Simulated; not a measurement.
Trial inputs on PbO$_{2}$

All trials start from this input:

```yaml
crystal:
  lattice:
    - [0.0, 2.701992, 2.701992]
    - [2.701992, 0.0, 2.701992]
    - [2.701992, 2.701992, 0.0]
  atoms:
    - { symbol: Pb, position: [0.0, 0.0, 0.0] }
    - { symbol: O, position: [0.25, 0.25, 0.25] }
    - { symbol: O, position: [0.75, 0.75, 0.75] }
basis:
  ecutwfc: 420
kpoints:
  mp_grid: { grid: [6, 6, 6] }
hamiltonian:
  xc: pbe
scf:
  occupations: { method: gaussian, width: 0.1 }
output:
  forces: true
  stress: true
  eigenvalues: true
```

Command:

```bash
dft run input.yaml --threads 1 --pin off --max-ram 1331MiB --backend cpu --events-out ev --progress --plain --runs-dir out
```

The run converges in 6 SCF iterations on 16 irreducible k-points: pressure 0.03 GPa, no gap.

These settings were drawn at random to show what each does; none of the numbers is a converged property of the crystal. Each trial's input is given as a difference from the reference's; energies are extrapolated to zero smearing where there is one, and pressure is positive in compression. Charged cells sit in a uniform background, and their pressures hang on that convention.

Problem. Trial 1:

```diff
 kpoints:
-  mp_grid: { grid: [6, 6, 6] }
+  mp_grid: { grid: [4, 4, 4] }
 hamiltonian:
-  xc: pbe
+  xc: revpbe
+  dispersion: d3bj
 scf:
+  convergence: { dr2_threshold: "1e-13 eV" }
```

How does this run end?

Solution. The run converges in 10 SCF iterations on 8 irreducible k-points: pressure -2.56 GPa, no gap.

Problem. Trial 2:

```diff
 kpoints:
-  mp_grid: { grid: [6, 6, 6] }
+  mp_grid: { grid: [2, 2, 2] }
 hamiltonian:
-  xc: pbe
+  xc: lda
+  hubbard: { sites: [{ species: O, l: p, u_eff: 5.3 }] }
 scf:
+  mixing: { algorithm: msr1, ndim: 20 }
+  initial_density: { chi_scale: 0, normalization: atom }
+  convergence: { dr2_threshold: "1e-12 eV" }
+  max_iter: 70
+magnetization:
+  spin_polarized: true
+  initial_magnetization: 3.0
```

What happens?

Solution. The run converges in 15 SCF iterations on 3 irreducible k-points: pressure -13.11 GPa, no gap, cell moment 0.25 μB. It warns that the count of filled bands differs between k-points; that the starting moments were lost. Under a U the state reached may not be the lowest.

Problem. Trial 3:

```diff
 basis:
-  ecutwfc: 420
+  ecutwfc: 500
 hamiltonian:
-  xc: pbe
+  xc: r2scan
```

What happens?

Solution. The run converges in 6 SCF iterations on 16 irreducible k-points: pressure -7.06 GPa, no gap.

Problem. Trial 4:

```diff
 scf:
-  occupations: { method: gaussian, width: 0.1 }
+  occupations: { method: tetrahedron_uncorrected }
+  convergence: { dr2_threshold: "1e-13 eV" }
```

What happens?

Solution. The run converges in 11 SCF iterations on 16 irreducible k-points: energy 2.55 meV per atom above the reference, pressure 0.15 GPa, no gap. It warns that the printed bands weren't solved further after the SCF.

Problem. Trial 5:

```diff
 hamiltonian:
-  xc: pbe
+  xc: pbesol
 scf:
-  occupations: { method: gaussian, width: 0.1 }
+  occupations: { method: fermi_dirac, width: 0.016 }
```

How does this run end?

Solution. The run converges in 7 SCF iterations on 16 irreducible k-points: pressure -6.05 GPa, no gap.

Problem. Trial 6:

```diff
 basis:
+  xc_grid: 1
 hamiltonian:
-  xc: pbe
+  xc: pbesol
```

What happens?

Solution. The run converges in 7 SCF iterations on 16 irreducible k-points: pressure -6.04 GPa, no gap.

Problem. Trial 7:

```diff
+total_charge: 0.5
 basis:
-  ecutwfc: 420
+  ecutwfc: 510
 kpoints:
-  mp_grid: { grid: [6, 6, 6] }
+  mp_grid: { kspacing: 1.1 }
 scf:
-  occupations: { method: gaussian, width: 0.1 }
+  occupations: { method: methfessel_paxton, width: 0.21 }
+  mixing: { beta: 0.13, q_tf: 0.79 }
+  initial_density: { chi_scale: 0, normalization: atom }
+  algorithm: density_mixing
+  max_iter: 300
```

How does this run end?

Solution. The run converges in 9 SCF iterations on 3 irreducible k-points: pressure 5.68 GPa (with the neutralising background of the charged cell), no gap.

Problem. Trial 8:

```diff
 basis:
-  ecutwfc: 420
+  ecutwfc: "17 Ha"
 hamiltonian:
+  hubbard: { sites: [{ species: O, l: p, u_eff: 1.6 }] }
+magnetization:
+  spin_polarized: true
+  initial_magnetization: 2.0
```

How does this run end?

Solution. The run converges in 16 SCF iterations on 16 irreducible k-points: pressure -2.22 GPa, no gap, cell moment 0.00 μB. It warns that the count of filled bands differs between k-points; that the starting moments were lost.

Wall times with 3 atoms in the input: revPBE+D3(BJ) single point, 2 s; PBEsol single point (2 runs), 2.5 s each; PBE single point (3 runs), 1.9 to 3.1 s each; LDA+U single point, 4.1 s; r2SCAN single point, 4.8 s; PBE+U single point, 7.8 s. They ran on one thread (processor not recorded). The times give a sense of scale, and aren't a controlled comparison. The program was a development build.
